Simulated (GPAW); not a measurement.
Here is a GPAW 26.7.0 calculation.

The input run.py:

```python
from ase.calculators.mixing import SumCalculator
from ase.filters import FrechetCellFilter
from ase.io import write
from ase.optimize import BFGS
from ase.spacegroup import crystal
from ase.units import GPa
from dftd3.ase import DFTD3
from gpaw import GPAW, PW

# Te 4f
# Mo 2c
atoms = crystal(['Te', 'Mo'],
                basis=[[0.6666666667, 0.3333333333, 0.379],
                       [0.6666666667, 0.3333333333, 0.75]],
                spacegroup=194, setting=1,  # P6_3/mmc
                cellpar=[3.5182, 3.5182, 13.9736, 90.0, 90.0, 120.0],
                primitive_cell=True)

calc = GPAW(mode=PW(600),
            xc='RPBE',
            kpts={'size': (5, 5, 2), 'gamma': True},
            occupations={'name': 'fermi-dirac', 'width': 0.05},
            nbands=46,
            convergence={'density': 1e-05, 'energy': 1e-05},
            maxiter=150,
            txt='gpaw.txt')
atoms.calc = SumCalculator([calc, DFTD3(method='rpbe', damping='d3bj')])
opt = BFGS(FrechetCellFilter(atoms, scalar_pressure=-1 * GPa), trajectory='relax.traj', logfile='-')
done = opt.run(fmax=0.02, steps=60)
calc.write('gs.gpw')
write('result.traj', atoms)
print('Converged:', done)
print('Cell:', atoms.cell.cellpar().round(4))
print('Volume:', round(atoms.get_volume(), 4))
print(atoms.get_scaled_positions().round(5))
```

Potentials or basis: the program's PAW data sets (release 1.2.1) made for this functional, pw.

Run with:

```console
$ OMP_NUM_THREADS=1 python run.py
```

**Question.** What does it give for the dispersion energy per atom?

**Answer.** -4.089 eV.

**Question.** What does it give for the space group after relaxing (to 0.05 Å)?

**Answer.** P6_3/mmc (No. 194).

**Question.** Estimate the relaxed cell.

**Answer.** a = 3.133 Å, b = 3.133 Å, c = 12.497 Å, α = 90.00°, β = 90.00°, γ = 120.00°.

**Question.** Estimate the relaxed volume.

**Answer.** 17.71 Å³/atom.

The path:
```tsv
step	energy change (eV)	largest force (eV/Å)	pressure (GPa)	volume (Å³)
1	0.0000	0.6762	-18.29	149.79
2	-0.3356	0.2801	-16.38	146.93
3	-1.2588	1.5268	-6.43	134.65
4	-1.5902	2.1811	-1.63	128.27
5	-2.1748	2.5194	4.01	118.55
6	-2.8274	2.1794	6.53	109.81
7	-3.1979	0.2090	6.76	102.18
8	-3.3177	0.4950	-2.09	108.21
9	-3.3599	0.1462	-2.91	107.71
10	-3.4079	0.2187	-2.99	106.83
11	-3.4565	0.4192	-2.65	106.24
12	-3.5020	0.3032	-1.76	106.00
13	-3.5280	0.0456	-1.06	106.15
14	-3.5350	0.1248	-0.67	106.37
15	-3.5412	0.0261	-1.00	106.26
16	-3.5428	0.0192	-0.96	106.25
```

Caveat: the k mesh is coarse (spacing up to 0.41 Å⁻¹), so the values aren't converged; the real-space grid changes only in steps as the cell moves; the volume moved by over 15 % at a fixed basis, so the end points are rough. Spin-orbit coupling is left out, which matters for the levels of Te.

Cost: the RPBE+D3(BJ) cell relaxation behind this (6 atoms in its input) took 4.4 min of wall time on one thread of AMD EPYC 9R45 (Zen 5). The host was shared with other jobs.
